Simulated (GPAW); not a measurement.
Runs of GPAW 26.7.0 on Ir. The structure is hexagonal, space group P6_3/mmc (No. 194). The conventional cell has a = 2.751 Å, b = 2.751 Å, c = 4.462 Å, α = 90.00°, β = 90.00°, γ = 120.00°. Ir (site symmetry -6m2) is surrounded by 12 Ir at 2.74 to 2.75 Å. This isn't the form of Ir at room conditions, which is fcc.

```csv
task,level,potentials or basis,cell,k mesh,optimizer,fmax,max steps,convergence,band path,gap on the mesh (eV),pressure (GPa),relaxed volume (Å³/atom)
relaxation of cell and atoms,PBEsol,"PAW data sets generated in the run's folder for this functional, pw",relaxed,8 × 8 × 5,BFGS,0.02 eV/Å,60,density=1e-05 forces=0.0001,-,none,-0.1,(a)
relaxation of cell and atoms,PBEsol+D3(BJ)+ATM,"PAW data sets generated in the run's folder for this functional, pw",relaxed,8 × 8 × 5,BFGS,0.02 eV/Å,60,density=1e-05 forces=0.0001,-,none,-0.1,(b)
relaxation of cell and atoms,PBEsol+D3(BJ),"PAW data sets generated in the run's folder for this functional, pw",relaxed,8 × 8 × 5,BFGS,0.02 eV/Å,60,density=1e-05 forces=0.0001,-,none,0.0,13.81
band structure,PBEsol,"PAW data sets generated in the run's folder for this functional, pw",as given,9 × 9 × 5,-,-,-,-,"GMKGALHA,LM,KH",-,-13.6,-
band structure,LDA,"the program's PAW data sets (release 1.2.1) made for this functional, pw",as given,9 × 9 × 5,-,-,-,-,"GMKGALHA,LM,KH",-,-19.8,-
band structure,PBEsol,"PAW data sets generated in the run's folder for this functional, pw",as given,11 × 11 × 6,-,-,-,-,"GMKGALHA,LM,KH",-,-13.4,-
relaxation of cell and atoms,PBEsol+D3,"PAW data sets generated in the run's folder for this functional, pw",relaxed,8 × 8 × 5,BFGS,0.02 eV/Å,60,density=1e-05 forces=0.0001,-,none,0.0,13.81
```

Alike in all rows: no spin polarisation; cutoff (eV) 600; smearing fermi-dirac 0.05 eV.

Q: Estimate the missing entries.

A: (a) 14.11; (b) 13.89.

Caveats: the real-space grid changes only in steps as the cell moves (some runs); pairwise dispersion overbinds metals, which lowers pressure and volume (some runs).

A k mesh can miss the band edges, and the runs leave out spin-orbit coupling on Ir.

A gap of «none» marks a metal or a gap under the smearing width.

Not every run made on this cell is shown here.

Run times: 7 timed runs behind this (inputs of 2 atoms) needed 47 to 60 s of wall time each (median 57 s), on one thread of AMD EPYC 7R43 (Zen 3) or Arm Neoverse V1. For example: LDA band structure, 47 s; PBEsol+D3(BJ) cell relaxation, 56 s; PBEsol cell relaxation, 56 s; PBEsol band structure (2 runs), 57 to 58 s each; PBEsol+D3 cell relaxation, 58 s. Each time covers all that its run computed. The hosts were shared with other jobs, which can slow a run.
